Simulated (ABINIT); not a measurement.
Wanted: the native input for an ABINIT 10.8.3 (patched build) run.

* Task: single point
* Functional: BLYP
* Potentials or basis: JTH PAW PBE v2.0
* Cutoff: 626 eV
* k mesh: 10 × 10 × 10
* Occupations: fermi-dirac, width 0.05 eV
* Spin: no spin polarisation
* Fine-grid cutoff: 1224.51 eV

Crystal: TaC.

```
Ta C
1.0
     0.00000    2.22300    2.22300
     2.22300    0.00000    2.22300
     2.22300    2.22300    0.00000
Ta C
1 1
Direct
  0.00000 0.00000 0.00000
  0.50000 0.50000 0.50000
```

These files were run (other wordings do the same):

run.abi

```
# Pseudopotentials
pp_dirpath "./"
pseudos "Ta.GGA_PBE-JTH.xml, C.GGA_PBE-JTH.xml"

# Structure
acell 3*1.0 Angstrom
rprim
     0.0000000000     2.2230000000     2.2230000000
     2.2230000000     0.0000000000     2.2230000000
     2.2230000000     2.2230000000     0.0000000000
ntypat 2
znucl 73 6
natom 2
typat 1 2
xcart
     0.0000000000     0.0000000000     0.0000000000
     2.2230000000     2.2230000000     2.2230000000 Angstrom

# Plane-wave basis
ecut 625.861884 eV
pawecutdg 45.0
pawxcdev 0

# k points
kptopt 1
ngkpt 10 10 10
nshiftk 1
shiftk 0.0 0.0 0.0

# Exchange and correlation
ixc -106131

# Bands and occupations
nband 13
occopt 3
tsmear 0.00183747

# SCF cycle
nstep 100
tolvrs 1.0e-9

# Output
iomode 3
prtwf 0
prteig 0
prtebands 0
enunit 2
prtden 1
prtvha 1
prtvclmb 1
prtpot 1
```

Potentials or basis: JTH PAW PBE v2.0.

Run with:

```console
$ abinit run.abi > log 2>&1
```

It gave:

- Pressure: 16.8 GPa
- Band gap on the k mesh: none (metal or under the smearing width)
- Valence electrons inside the program's atomic spheres: Ta 10.73; C 2.55

Caveat: the PAW data sets were made with another functional, which shifts forces and pressure a little.

Run time: 26 s on 1 thread of Arm Neoverse V1, on a shared host, peak memory 0.12 GiB.
